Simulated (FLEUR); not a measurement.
Runs of FLEUR MaX-R8.1 (later development tree) on SbAs. It takes space group R3m (No. 160, trigonal). The conventional cell has a = 4.065 Å, b = 4.065 Å, c = 11.150 Å, α = 90.00°, β = 90.00°, γ = 120.00°. Sb (site symmetry 3m) has 3 As at 2.73 Å as nearest neighbours. As (site symmetry 3m) is surrounded by 3 Sb at 2.73 Å. The cell is a database's computed one.

| task | level | cell | gmax | muffin-tin radii | max iterations | mixing factor | mixer | kmax | gap on the mesh (eV) | V0 of scaled cells (Å³/atom) | B0 (GPa) | largest force (eV/Å) |
| --- | --- | --- | --- | --- | --- | --- | --- | --- | --- | --- | --- | --- |
| single point | PBE | as given | 13.5 1/bohr | Sb 2.38, As 2.25 bohr | 60 | 0.05 | Anderson | 4.36 1/bohr | none | - | - | (a) |
| equation of state | PBE | as given | 13.5 1/bohr | Sb 2.38, As 2.25 bohr | - | - | - | 4.36 1/bohr | - | 27.10 | (b) | - |
| equation of state | LDA | as given | 13.5 1/bohr | Sb 2.38, As 2.25 bohr | - | - | - | 4.36 1/bohr | - | 25.32 | 69 | - |
| single point | PBE | atoms moved at random, drawn with an rms of 0.05 Å | 13.5 1/bohr | Sb 2.38, As 2.25 bohr | 60 | 0.05 | Anderson | 4.36 1/bohr | none | - | - | 0.36 |

Alike in all rows: potentials or basis all-electron, FLAPW; no spin polarisation; k mesh 8 × 8 × 8; smearing fermi-dirac 0.05 eV.

Problem. Estimate the missing entries.

Solution. (a) 0.16; (b) 59.

Caveats: the cell was scaled at fixed shape and fractional positions, which overstates the stiffness of a crystal with free parameters, most of all of layers and chains (some runs).

A k mesh can miss the band edges, and the runs leave out spin-orbit coupling on As, Sb.

A gap of «none» marks a metal or a gap under the smearing width.

Run times: of two of the runs behind this (PBE single point; inputs of 2 atoms), the shorter took 5.8 min of wall time and the longer 30 min, on one thread of Arm Neoverse V1. Launch command: `inpgen -f crystal.txt -profile fastHighL; fleur_MPI`. The hosts were shared, so the times are rough.
